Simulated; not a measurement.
**Polymorphs of V₃Ir**

Level of theory: DFT PBE, scalar-relativistic, plane waves, PAW. All cells share a 420 eV cutoff and Γ-centred k meshes spaced at most 0.3 Å⁻¹ (0.19 for metals, 2π included).

Temperature and zero-point effects are left out. The comparison covers the computed candidates alone. For metals, differences of a few meV/atom aren't resolved. Spin–orbit coupling is left out. No run is spin-polarised.

```json
{"#": "1", "started from": "database cell", "space group": "Pm-3n (No. 223)", "atoms": "8", "V (Å³/atom)": "13.7", "ΔE (meV/atom)": "0", "gap on mesh (eV)": "0.00"}
{"#": "2", "started from": "BiF3 (D0_3) type", "space group": "Fm-3m (No. 225)", "atoms": "4", "V (Å³/atom)": "13.5", "ΔE (meV/atom)": "90", "gap on mesh (eV)": "0.00"}
{"#": "3", "started from": "Cu3Au (L1_2) type", "space group": "Pm-3m (No. 221)", "atoms": "4", "V (Å³/atom)": "13.9", "ΔE (meV/atom)": "313", "gap on mesh (eV)": "0.00"}
```

The lowest structure: Space group Pm-3n (No. 223), cubic, a = 4.782 Å. V has 2 V at 2.39 Å, 4 Ir at 2.67 Å and 8 V at 2.93 Å; around Ir lie 12 V at 2.67 Å. Its energy against the elements is -0.50 eV/atom. Formation energies are uncorrected and refer to the lowest elemental structures computed at the same level.

```
V Ir
1.0
     4.78216    0.00000    0.00000
     0.00000    4.78216    0.00000
     0.00000    0.00000    4.78216
V Ir
6 2
Direct
  0.25000 0.00000 0.50000
  0.50000 0.75000 0.00000
  0.75000 0.00000 0.50000
  0.50000 0.25000 0.00000
  0.00000 0.50000 0.75000
  0.00000 0.50000 0.25000
  0.00000 0.00000 0.00000
  0.50000 0.50000 0.50000
```

The second: Space group Fm-3m (No. 225), cubic, a = 6.001 Å. V on Wyckoff site b (1 atom of the primitive cell) has 8 V at 2.60 Å and 6 Ir at 3.00 Å; around V on Wyckoff site c (2 atoms of the primitive cell) lie 4 Ir at 2.60 Å, 4 V at 2.60 Å and 6 V at 3.00 Å; around Ir lie 8 V at 2.60 Å and 6 V at 3.00 Å.

Cost: 7 of the runs behind this took 4.7 to 64 s of wall time each (median 12 s), on 1 to 2 threads of various Arm Neoverse and Intel Xeon processors (where recorded). Launch command of the longest: `dft run input.yaml --threads 1 --pin off --max-ram 2560MiB --backend cpu --events-out ev --progress --plain --runs-dir out`. Some hosts were shared, and the program was a development build.
